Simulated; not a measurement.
Debugging a relaxation of cell and ions of MgAu, space group Pm-3m (Python API).

Run as a notebook:

**Cell 1**
```python
from dataclasses import dataclass
import json

import dft as az
from ase import Atoms
from ase.data import atomic_numbers
from ase.io import write
from ase.neighborlist import neighbor_list
import numpy as np
from pymatgen.core import Structure
import spglib


@dataclass
class RunConfig:
    xc: str = "r2scan"
    cutoff_ev: int = 530
    k_length: int = 20
    smearing: str = "fermi_dirac"
    sigma: float = 0.05
    force_tol: float = 0.03
```

**Cell 2**
```python
cfg = RunConfig()
```

**Cell 3**
```python
def edges_and_angles(cell):
    cell = np.asarray(cell)
    a, b, c = np.linalg.norm(cell, axis=1)
    cosines = cell[1] @ cell[2] / (b * c), cell[0] @ cell[2] / (a * c), cell[0] @ cell[1] / (a * b)
    return (a, b, c, *np.degrees(np.arccos(cosines)))

xtal = (
    az.Lattice.from_parameters(3.259, 3.259, 3.259, alpha=90.0, beta=90.0, gamma=90.0)
    .atom("Mg", (0.5, 0.5, 0.5))
    .atom("Au", (0.0, 0.0, 0.0))
)
```

**Cell 4**
```python
# a pressure is positive in compression
model = xtal.calculation()
model = model.functional(cfg.xc)
model = model.basis(cfg.cutoff_ev)
model = model.kpoints(length=cfg.k_length)
model = model.occupations(cfg.smearing, width=cfg.sigma)
model = model.pseudopotentials("ultrasoft")
model = model.relax(force_tolerance=cfg.force_tol, max_steps=30, pressure=10 * az.kbar)
res = model.run(threads=1, backend="cpu", events_out="stream.ndjson")
with open("stream.ndjson") as stream:
    events = [json.loads(line) for line in stream]
steps = [e["data"] for e in events if e["event"] == "relax_step"]
report = res.report
```
Output:
```text
Traceback (most recent call last):
  File "<cell 4>", line 7, in <module>
    model = model.pseudopotentials("ultrasoft")
  ...
dft.errors.InputError: .pseudopotentials('ultrasoft'): not one of nc, nc_fr, paw, paw_fr, all_electron  [hamiltonian.pseudopotentials.kind]
```

Why does it end like this?

The fault: that kind of potential isn't served. Mended:

```diff
--- before
+++ after
@@
 model = model.occupations(cfg.smearing, width=cfg.sigma)
-model = model.pseudopotentials("ultrasoft")
 model = model.relax(force_tolerance=cfg.force_tol, max_steps=30, pressure=10 * az.kbar)
```

Notebook, run cell by cell (the value of a cell's last expression is shown):

(earlier cells as before)

In [4]:
```python
# a pressure is positive in compression
model = xtal.calculation()
model = model.functional(cfg.xc)
model = model.basis(cfg.cutoff_ev)
model = model.kpoints(length=cfg.k_length)
model = model.occupations(cfg.smearing, width=cfg.sigma)
model = model.relax(force_tolerance=cfg.force_tol, max_steps=30, pressure=10 * az.kbar)
res = model.run(threads=1, backend="cpu", events_out="stream.ndjson")
with open("stream.ndjson") as stream:
    events = [json.loads(line) for line in stream]
steps = [e["data"] for e in events if e["event"] == "relax_step"]
report = res.report
```

In [5]:
```python
sorted(key for key in report if key.endswith("_ev"))
```
Out [5]:
```text
['energy_sigma0_ev', 'entropy_ts_ev', 'fermi_energy_ev', 'free_energy_ev', 'gap_by_band_count_ev',
 'harris_foulkes_ev', 'internal_energy_ev', 'lagrangian_above_aufbau_ev', 'lagrangian_ev',
 'lagrangian_sigma0_ev']
```

In [6]:
```python
report["converged"], report["free_energy_ev"]
```
Out [6]:
```text
(True, -15091.09130427121)
```

In [7]:
```python
print("step   energy (eV)     max comp. (eV/A)   P (GPa)  SCF")
for s in steps:
    print(f"{s['step']:4d} {s['lagrangian_ev']:15.5f} {s['allowed_force_max_ev_ang']:12.4f} {s['pressure_gpa']:10.3f} {s['n_scf']:5d}")
```
```text
step   energy (eV)     max comp. (eV/A)   P (GPa)  SCF
   1    -15091.09002       0.0000      1.461     6
   2    -15091.09188       0.0000      0.651     5
   3    -15091.09126       0.0000      0.997     5
   4    -15091.09130       0.0000      0.997     7
```

In [8]:
```python
first, last = steps[0], steps[-1]
symbols = [site.symbol for site in res.lattice.sites]
print(f"energy gained {first['lagrangian_ev'] - last['lagrangian_ev']:.4f} eV in {len(steps) - 1} steps")
for label, vectors in (("before", first["cell_ang"]), ("after", res.lattice.cell_ang)):
    print(label, "a b c (A) {:.4f} {:.4f} {:.4f}  angles {:.2f} {:.2f} {:.2f}".format(*edges_and_angles(vectors)), f" V = {abs(np.linalg.det(vectors)):.3f} A^3")
print("final stress xx yy zz (GPa, compression positive):", np.round(np.diag(report["stress_gpa"]), 3) + 0.0)
```
```text
energy gained 0.0013 eV in 3 steps
before a b c (A) 3.2590 3.2590 3.2590  angles 90.00 90.00 90.00  V = 34.614 A^3
after a b c (A) 3.2642 3.2642 3.2642  angles 90.00 90.00 90.00  V = 34.780 A^3
final stress xx yy zz (GPa, compression positive): [0.997 0.997 0.997]
```

In [9]:
```python
fractions = [site.position_frac for site in res.lattice.sites]
numbers = [atomic_numbers[s] for s in symbols]
for tolerance in (1e-3, 1e-2, 1e-1):
    print(f"space group at {tolerance} A:", spglib.get_spacegroup((res.lattice.cell_ang, fractions, numbers), symprec=tolerance))
```
```text
space group at 0.001 A: Pm-3m (221)
space group at 0.01 A: Pm-3m (221)
space group at 0.1 A: Pm-3m (221)
```

In [10]:
```python
final = Atoms(symbols, positions=last["positions_ang"], cell=res.lattice.cell_ang, pbc=True)
i, j, d = neighbor_list("ijd", final, 4.5)
print("neighbours within 1.1 times the shortest distance of each atom (A)")
for atom in range(len(final)):
    near = [m for m in np.argsort(d) if i[m] == atom]
    shell = [m for m in near if d[m] < 1.1 * d[near[0]]]
    print(f"{symbols[atom]}{atom} ({len(shell)}):", ", ".join(f"{symbols[j[m]]} {d[m]:.3f}" for m in shell))
```
```text
neighbours within 1.1 times the shortest distance of each atom (A)
Mg0 (8): Au 2.827, Au 2.827, Au 2.827, Au 2.827, Au 2.827, Au 2.827, Au 2.827, Au 2.827
Au1 (8): Mg 2.827, Mg 2.827, Mg 2.827, Mg 2.827, Mg 2.827, Mg 2.827, Mg 2.827, Mg 2.827
```

In [11]:
```python
relaxed = Atoms(symbols, positions=[site.position_ang for site in res.lattice.sites], cell=res.lattice.cell_ang, pbc=True)
write("relaxed.vasp", relaxed, format="vasp")
```

In [12]:
```python
print(f"free energy      {report['free_energy_ev']:.5f} eV")
print(f"per atom         {report['free_energy_ev'] / len(res.lattice.sites):.5f} eV")
print(f"SCF iterations   {report['n_iterations']}  (converged: {report['converged']})")
```
```text
free energy      -15091.09130 eV
per atom         -7545.54565 eV
SCF iterations   7  (converged: True)
```

In [13]:
```python
final = Structure(res.lattice.cell_ang, [s.symbol for s in res.lattice.sites], [s.position_frac for s in res.lattice.sites])
print(final.to(fmt="poscar"))
```
```text
Mg1 Au1
1.0
   3.2641903098796297    0.0000000000000000    0.0000000000000000
   0.0000000000000002    3.2641903098796297    0.0000000000000000
   0.0000000000000002    0.0000000000000002    3.2641903098796297
Mg Au
1 1
direct
   0.4999999999999999    0.4999999999999999    0.5000000000000000 Mg
   0.0000000000000000    0.0000000000000000    0.0000000000000000 Au
```

File `relaxed.vasp` afterwards:
```text
Mg Au
 1.0000000000000000
     3.2641903098796297    0.0000000000000000    0.0000000000000000
     0.0000000000000002    3.2641903098796297    0.0000000000000000
     0.0000000000000002    0.0000000000000002    3.2641903098796297
 Mg  Au
   1   1
Cartesian
  1.6320951549398148  1.6320951549398148  1.6320951549398148
  0.0000000000000000  0.0000000000000000  0.0000000000000000
```

Reading the output:
- Absolute energies stand on the zero of these potentials, so only differences at equal settings mean something.
- Forces vanish by symmetry, so the ions can't move, and the end may be a saddle.
- Part of the cell is held or a pressure is applied, so the end point needn't be the zero-pressure lattice.
- At a fixed pressure a relaxation lowers the enthalpy F + PV, while F alone can rise.
- The mesh is modest for a metal, so energies can be off by several to tens of meV an atom and pressures by half a GPa or more; differences at equal mesh fare better.
- Energies along a relaxation are free energies. Rows at an unchanged volume are solved on a plane-wave basis chosen afresh for that cell, so the energy jumps there and such rows are no steps of the walk.
- A gap by band count of zero or less means overlapping bands, a metal, and at an odd count of electrons it is no gap at all.
- Symmetry holds the cell in this phase, whether or not it is the stable one at this pressure.
- The starting cell is as deposited in a crystallographic database; the results hold for this polymorph, which needn't be the stable one.
- Levels are Kohn-Sham eigenvalues on this mesh, without spin-orbit coupling.
- Run time: 10 s on 1 thread of Arm Neoverse V1, with other jobs on the host, peak memory 0.49 GiB.

(Lines on the test bed's own set-up are left out of the output.)
